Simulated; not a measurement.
# MnAlGe: a prediction, then the measurements

Computed with DFT r2SCAN, scalar-relativistic, plane waves, PAW.

Settings: cutoff 500 eV, Γ-centred mesh 10×10×6 on the computed 6-atom cell, Gaussian smearing of 0.10 eV; collinear spin from starting moments 2.8 2.8 0 0 0 0 μB.

Relaxed structure, symmetry kept:

Space group P4/nmm:1 (No. 129). a = 3.858 Å, b = 3.858 Å, c = 5.980 Å, α = 90.00°, β = 90.00°, γ = 90.00°
```json
{"atom": "Mn", "site": "2a", "symmetry": "-4m2", "x": "0.0000", "y": "0.0000", "z": "0.0000"}
{"atom": "Al", "site": "2c", "symmetry": "4mm", "x": "0.5000", "y": "0.0000", "z": "0.7002"}
{"atom": "Ge", "site": "2c", "symmetry": "4mm", "x": "0.5000", "y": "0.0000", "z": "0.2819"}
```

```
Space group                                                       : P4/nmm (No. 129)
Volume per atom                                                   : 14.83 Å³
Formation energy from the elements' standard states (uncorrected) : -0.233 eV/atom
Generalised Kohn–Sham band gap                                    : none (metal)
Density of states at the Fermi level                              : 1.83 states/eV per cell
Löwdin character within 0.5 eV of the Fermi level                 : Mn 3d 64 %, Ge 4p 17 %, Al 3p 11 %
Bader charges (e)                                                 : Mn (2 in the cell) -0.03, Al (2 in the cell) 1.53, Ge (2 in the cell) -1.50
Total moment                                                      : 4.73 μB per cell
Site moments (μB; atoms counted from 1 over the whole cell)       : Mn (atom 1) 2.55, Mn (atom 2) 2.55, Al (atom 3) -0.06, Al (atom 4) -0.06, Ge (atom 5) -0.09, Ge (atom 6) -0.09
```

The state reached may not be the lowest one.

Only this magnetic start was tried.

**Measured values to compare with.**

From a printed reference work, monograph, for a bulk crystal of MnAlGe: lattice constant a 3.914 Å; lattice constant c 5.933 Å.

Measured lattice constant a of MnAlGe: 3.914 Å (a printed reference work, monograph). This calculation gives 3.858 Å (-1.4 %). A measured lattice constant c of MnAlGe is 5.933 Å (a printed reference work, monograph); the calculated 5.980 Å misses it by +0.8 %. The calculation is for 0 K without zero-point motion.

Cost: 7 runs of about 26 core-minutes in all, on Oxide Virtual Turin-like Processor (Zen 5) (shared hosts).